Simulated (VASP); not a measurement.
K2PtC2:

```
CELL_PARAMETERS angstrom
5.13834 0.00000 0.00000
-2.56917 4.44993 0.00000
0.00000 0.00000 5.19454
ATOMIC_POSITIONS crystal
Pt 0.00000 0.00000 0.50000
K 0.66667 0.33333 0.22176
K 0.33333 0.66667 0.77824
C 0.00000 0.00000 0.12211
C 0.00000 0.00000 0.87789
```

The cell comes from a database or a generator and needn't be the stable form of this composition.

```yaml
Program: VASP 6.6.1
Task: single point
Functional: PBE
Potentials_or_basis: VASP PAW PBE potentials, release 64 (Pt, K_sv, C)
Cutoff: 520 eV
k_mesh: 6 × 6 × 5
Occupations: fermi-dirac, width 0.05 eV
Spin: no spin polarisation
```

On this cell: pressure 1.4 GPa; largest force 0.372 eV/Å; band gap on the k mesh 1.58 eV, indirect (least direct gap 1.58 eV).

The same run follows on a disturbed copy (atoms moved at random, drawn with an rms of 0.05 Å):

```
CELL_PARAMETERS angstrom
5.13834 0.00000 0.00000
-2.56917 4.44993 0.00000
0.00000 0.00000 5.19454
ATOMIC_POSITIONS crystal
Pt 0.00622 0.99789 0.50563
K 0.66731 0.33715 0.22029
K 0.33714 0.66478 0.77738
C 0.99564 0.99638 0.12720
C 0.99031 0.99471 0.88303
```

Task: What changes?

Result: The energy moves by +3.8 meV/atom; pressure 1.4 GPa; largest force 0.487 eV/Å; band gap on the k mesh 1.56 eV, indirect (least direct gap 1.57 eV).

Forces on the atoms (eV/Å):
```
Pt  -0.467 -0.055 -0.104
K    0.033 -0.066  0.022
K   -0.070 -0.012 -0.002
C    0.161  0.055  0.420
C    0.343  0.079 -0.336
```

Stress tensor (GPa, compression positive):
```
0.87 0.10 0.01
0.10 0.96 0.02
0.01 0.02 2.39
```

Caveats: spin-orbit coupling is left out, which moves the levels of the heavy elements; an odd mesh through Γ misses points on the zone boundary, where band edges often lie.

Of two timed runs behind this (PBE single point; inputs of 5 atoms), the shorter needed 53 s of wall time and the longer 3 min, on one MPI rank of AMD EPYC 9R45 (Zen 5). Launch command: `mpirun -np 1 vasp_std > vasp.out`. The hosts were shared with other jobs.
